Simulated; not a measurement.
**Na2S: the effect of functional**

Crystal: Na2S.

```xyz
3
Lattice="0.0000 3.2515 3.2515 3.2515 0.0000 3.2515 3.2515 3.2515 0.0000" Properties=species:S:1:pos:R:3 pbc="T T T"
S     0.0000    0.0000    0.0000
Na    4.8773    4.8773    4.8773
Na    1.6258    1.6258    1.6258
```

The cell isn't the ideal one: volume scaled by 0.98.

Alike in all runs:

```yaml
Program: an electronic-structure code
Task: single point
Potentials_or_basis: all-electron LAPW, scalar-relativistic
Basis_error_allowed: 0.002 eV/atom
k_mesh: 7 × 7 × 7
Occupations: fermi-dirac, width 0.05 eV
Spin: no spin polarisation
```

Q: One run gave: gap on the mesh 3.10 eV; pressure 0.1 GPa. Which functional did it use?
A. r2SCAN
B. PBEsol
C. LDA

A: A.

| functional | cutoff | gap on the mesh (eV) | pressure (GPa) |
| --- | --- | --- | --- |
| LDA | 146 eV (chosen from the basis error) | 2.30 | -1.6 |
| PBEsol | 145 eV (chosen from the basis error) | 2.43 | 0.0 |
| r2SCAN | 146 eV (chosen from the basis error) | 3.10 | 0.1 |

Runs at the PBE level aren't shown here.

Wall times with 3 atoms in the input: LDA single point, 1.7 s; PBEsol single point, 1.8 s; r2SCAN single point, 2.5 s. They ran on 2 threads of Arm Neoverse V1. The times give a sense of scale, and aren't a controlled comparison. The hosts were shared with other jobs. The program was a development build.
